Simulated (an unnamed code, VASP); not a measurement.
# GaP in VASP and in the unnamed code

INCAR

```
SYSTEM = GaP
  PREC = Accurate
  ENCUT = 520
  EDIFF = 1E-6
  ISMEAR = 0
  SIGMA = 0.05
  LREAL = .FALSE.
  LASPH = .TRUE.
  NELM = 100
  ALGO = Fast
  ISIF = 2
  LWAVE = .FALSE.
  LCHARG = .FALSE.
  GGA = PS
  NBANDS = 26
```

The input KPOINTS:

```
regular mesh
0
G
  9 9 4
  0 0 0
```

File POSCAR:

```
GaP
1.0
    3.9662001622      0.0000000000      0.0000000000
   -1.9831000811      3.4348300969      0.0000000000
    0.0000000000      0.0000000000      5.9005159812
Ga P
2 2
Direct
    0.6666666667      0.3333333333      0.5000601198
    0.3333333333      0.6666666667      0.0000601198
    0.6666666667      0.3333333333      0.8627818285
    0.3333333333      0.6666666667      0.3627818285
```

Input for the unnamed code:

```yaml
crystal:
  lattice:
    - [3.9662001622, 0.0, 0.0]
    - [-1.9831000811, 3.4348300969, 0.0]
    - [0.0, 0.0, 5.9005159812]
  atoms:
    - { symbol: Ga, position: [0.6666666667, 0.3333333333, 0.5000601198] }
    - { symbol: Ga, position: [0.3333333333, 0.6666666667, 6.01198e-05] }
    - { symbol: P, position: [0.6666666667, 0.3333333333, 0.8627818285] }
    - { symbol: P, position: [0.3333333333, 0.6666666667, 0.3627818285] }
basis:
  ecutwfc: 420
kpoints:
  mp_grid: { grid: [9, 9, 4] }
hamiltonian:
  xc: pbesol
scf:
  occupations: { method: gaussian, width: 0.05 }
output:
  forces: true
  stress: true
  eigenvalues: true
```

Alike in both runs: task single point; functional PBEsol; k mesh 9 × 9 × 4; occupations gaussian, width 0.05 eV; no spin polarisation.

|  | VASP | unnamed code |
| --- | --- | --- |
| version | VASP 6.6.1 | unnamed code |
| potentials or method | VASP PAW PBE potentials, release 64 (Ga_d, P) | scalar-relativistic, plane waves, PAW |
| plane-wave cutoff (eV) | 520 | 420 |
| valence electrons in the cell | 36 | 36 |

The unnamed code gave:

* gap on the k mesh at the Fermi level (eV): 0.45
* least direct gap on the mesh (eV): 0.45
* pressure (GPa): 3.2
* largest component of the traceless stress (GPa): 20.07
* rms of the force components (eV/Å): 1.413

Which values does VASP return?

gap on the k mesh at the Fermi level (eV): 0.45; least direct gap on the mesh (eV): 0.45; pressure (GPa): 3.2; largest component of the traceless stress (GPa): 19.93; rms of the force components (eV/Å): 1.395.

Atom by atom the forces differ by 0.018 eV/Å (rms over components).

Caveats: the PAW data sets were made with another functional, which shifts forces and pressure a little (VASP); an odd mesh through Γ misses points on the zone boundary, where band edges often lie.

How long it took:

|  | VASP | unnamed code |
| --- | --- | --- |
| wall time | not given | 2.9 s |
| run on | 1 core | 1 thread |
| processor | Intel Xeon Platinum 8488C (Sapphire Rapids) | Intel Xeon 6975P-C (Granite Rapids) |
| launch command | `mpirun -np 1 vasp_std > vasp.out` | `dft run input.yaml --threads 1 --pin off --max-ram 2048MiB --backend cpu --events-out ev --progress --plain --runs-dir out` |

Each time is that of a single run on a host shared with other jobs, which can slow it. A time includes anything else that the run computed. The unnamed code was a development build. These times show the scale of the cost.
